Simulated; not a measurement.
This is a single-point calculation with a PAW code on Cd2TeSe (Cm) from a database of computed structures; the level of theory is PBE. The cell was relaxed with r2SCAN and then strained (uniaxial +4.23 % along x, other directions held), with the atoms relaxed again with r2SCAN; k points keep the names of the unstrained zone.

Input (YAML):
```yaml
crystal:
  lattice:
    - [2.3403153566, 1.2963462545, 7.3301142996]
    - [-2.3403153566, 1.2963462545, 7.3301142996]
    - [0.0, -2.5926925091, 7.3301142996]
  atoms:
    - { symbol: Cd, position: [0.0074649865, 0.0074649865, -0.0015041056] }
    - { symbol: Cd, position: [0.4962876534, 0.4962876534, 0.4909375136] }
    - { symbol: Te, position: [0.6221394329, 0.6221394329, 0.6300644764] }
    - { symbol: Se, position: [0.1241089272, 0.1241089272, 0.1305031156] }
kpoints:
  mp_grid: { grid: [6, 6, 6] }
  band_path:
    path:
      - [0.0, 0.0, 0.0]
      - [-0.5, -0.5, -0.5]
      - [-0.5, -0.1875177816, -0.8124822184]
      - [-0.1875177816, 0.1875177816, -0.5]
      - [0.0, 0.0, -0.5]
      - [0.0, 0.3437588908, -0.3437588908]
      - [-0.3437588908, 0.0, -0.6562411092]
      - [-0.5, 0.0, -0.5]
      - [-0.048177, -0.046875, -0.049479]
    npoints: 1
hamiltonian:
  xc: pbe
scf:
  occupations: { method: fermi_dirac, width: 0.02 }
  n_extra_bands: 5
output:
  forces: true
  stress: true
  eigenvalues: true
  write_density: true
  write_potential: true
  elf: true
  volumetric_format: npy
```

Command: `dft run input.yaml --threads 4 --pin off --max-ram 4608MiB --backend cpu --events-out ev --progress --plain --runs-dir out`. Wall time 3.5 s on 4 threads of AMD EPYC 9R45 96-Core Processor (Zen 5), on a shared host; peak host memory 0.65 GiB.

The output, standing remarks left out:
```
scf.n_extra_bands = 5 over 36 filled bands (N_el = 72.0): the run solves 41 bands
Pseudopotential: Cd, paw, valence charge 20, recommended cutoff 420 eV (normal)
Pseudopotential: Te, paw, valence charge 16, recommended cutoff 420 eV (normal)
Pseudopotential: Se, paw, valence charge 16, recommended cutoff 420 eV (normal)
Functional definition: PBE
Crystal: 4 atoms, lattice volume = 133.431 Å³
Basis set: ecut = 420 eV, 2599 PW (Γ), FFT grids on a1−a2, a2, −a2+a3
Symmetry: 2 space group operations
Space group: Cm (ITA 8)
k-points: 68 of 216 (time reversal used)
NSCF: frozen V_eff on 9 k-points
Free energy (F): -28960.042079 eV
Internal energy: -28960.042018 eV  (E = F + TS)
E sigma→0 (E₀):  -28960.042049 eV
Entropy (-TS):   -0.000061 eV (-0.015 meV/atom)
Fermi energy:    6.788147 eV
--- Per-component energies (eV) ---
  E_band       = -1739.235735
  E_kinetic    = 1306.675432
  E_local      = -12163.310722
  E_nonlocal   = -838.673674
  E_hartree    = 5921.399150
  E_xc         = -580.590721
  E_vxc        = -643.663231
  E_paw        = -14741.187986
  E_vpaw       = -1243.055642
  E_ewald      = -7864.352733
  E_smearing   = -0.000061
--- Forces (eV/Å), atoms counted from 1 ---
  atom   1  Cd      0.00000      0.00176    -0.01308
  atom   2  Cd      0.00000      0.00272      0.00902
  atom   3  Te      0.00000    -0.00268    -0.00987
  atom   4  Se      0.00000    -0.00181      0.01393
--- Stress (GPa, compression-positive) ---
       -1.417033       0.000000       0.000000
        0.000000      -0.114637       0.230781
        0.000000       0.230781       0.033470
  P = ⅓ Tr σ = -0.4994 GPa (-4.994 kbar)
--- Band table (eV; the first three rows and the last of 68) ---
  k-point 0: bands = […, 2.5191, 5.5377, 5.6827, 6.4498, 6.5557, 6.7117, 6.8551, 8.5939, 11.5626, 11.7617, …]
  k-point 1: bands = […, 2.6640, 4.7451, 5.3381, 5.3430, 6.2227, 6.2428, 8.1107, 9.4652, 11.2476, 11.7010, …]
  k-point 2: bands = […, 2.8087, 3.6547, 4.2961, 5.0039, 5.5690, 5.6684, 9.1036, 9.6840, 11.0102, 11.7342, …]
  k-point 67: bands = […, 3.9458, 4.0576, 5.6496, 5.7802, 6.3804, 6.5676, 8.0561, 8.8715, 11.5796, 11.9894, …]
```

The rows of the band table are 0: (0, 0, 0) = Γ, 1: (0, 0, 1/6), 2: (0, 0, 1/3), 67: (-1/2, -1/2, -1/2) = T.

The file bands.tsv (bands near the Fermi energy, numbered from 0, rounded):
```tsv
# k_distance	band_31	band_32	band_33	band_34	band_35	band_36	band_37	band_38	band_39
# fermi_ev = 6.788147
# [0, 0, 0] at k_distance = 0.000000
# [-0.5, -0.5, -0.5] at k_distance = 0.428587
# [-0.5, -0.1875177816, -0.8124822184] at k_distance = 1.294279
# [-0.1875177816, 0.1875177816, -0.5] at k_distance = 1.596343
# [0, 0, -0.5] at k_distance = 2.099784
# [0, 0.3437588908, -0.3437588908] at k_distance = 2.583507
# [-0.3437588908, 0, -0.6562411092] at k_distance = 2.873666
# [-0.5, 0, -0.5] at k_distance = 3.306512
# [-0.048177, -0.046875, -0.049479] at k_distance = 4.124129
# levels_relative_to = fermi_ev
0.000	-1.250	-1.105	-0.338	-0.232	-0.076	0.067	1.806	4.774	4.974
0.429	-2.731	-1.139	-1.008	-0.408	-0.221	1.268	2.083	4.791	5.201
1.294	-4.021	-2.598	-2.292	-1.615	-1.339	3.107	3.287	4.235	5.052
1.596	-4.029	-2.574	-2.262	-1.614	-1.349	3.129	3.244	4.366	5.226
2.100	-3.848	-2.157	-1.951	-1.934	-1.363	2.509	2.843	4.372	4.705
2.584	-4.018	-2.658	-2.241	-1.640	-1.361	3.068	3.454	4.415	5.086
2.874	-4.018	-2.658	-2.241	-1.640	-1.361	3.068	3.454	4.415	5.086
3.307	-4.183	-1.974	-1.907	-0.892	-0.804	1.766	2.752	2.872	5.535
4.124	-1.248	-1.104	-0.456	-0.237	-0.072	0.168	1.811	4.783	4.973
```
In order the rows are Γ, T, H₂, H₀, L, S₀, S₂, F, Γ–T (0.10).

Planar averages along the third cell vector, from rho_z.tsv and v_z.tsv (valence density with its augmentation; electrostatic potential energy of an electron, of which only differences have a meaning):
```
z (Å)  ρ (e/Å³)  v_es (eV)
 0.00     0.766       5.68
 0.24     0.809       5.67
 0.49     0.841       5.76
 0.73     0.856       5.93
 0.97     0.817       6.15
 1.21     0.696       6.40
 1.46     0.524       6.66
 1.70     0.368       6.87
 1.94     0.267       6.97
 2.19     0.226       6.94
 2.43     0.235       6.86
 2.67     0.289       6.76
 2.92     0.382       6.51
 3.16     0.500       6.10
 3.40     0.621       5.70
 3.64     0.725       5.51
 3.89     0.792       5.61
 4.13     0.814       5.98
 4.37     0.794       6.52
 4.62     0.740       7.07
 4.86     0.662       7.47
 5.10     0.568       7.66
 5.35     0.467       7.65
 5.59     0.369       7.49
 5.83     0.288       7.23
 6.07     0.238       6.93
 6.32     0.232       6.72
 6.56     0.273       6.65
 6.80     0.356       6.61
 7.05     0.469       6.45
 7.29     0.589       6.14
 7.53     0.694       5.84
```

PBE gives an indirect gap of 0.139 eV, from Γ–T (0.10 of the way from Γ) to Γ; the least direct gap is 0.143 eV at Γ. Least and direct gap differ so little that the kind isn't settled. The gap is the least over the mesh and the extra points. With the atoms held, the mean pressure is -0.50 GPa (compression positive).

The values are computed, spin-unpolarised, and not measurements.

Spin-orbit coupling is left out, which matters wherever the heavy atoms make up the band edges.
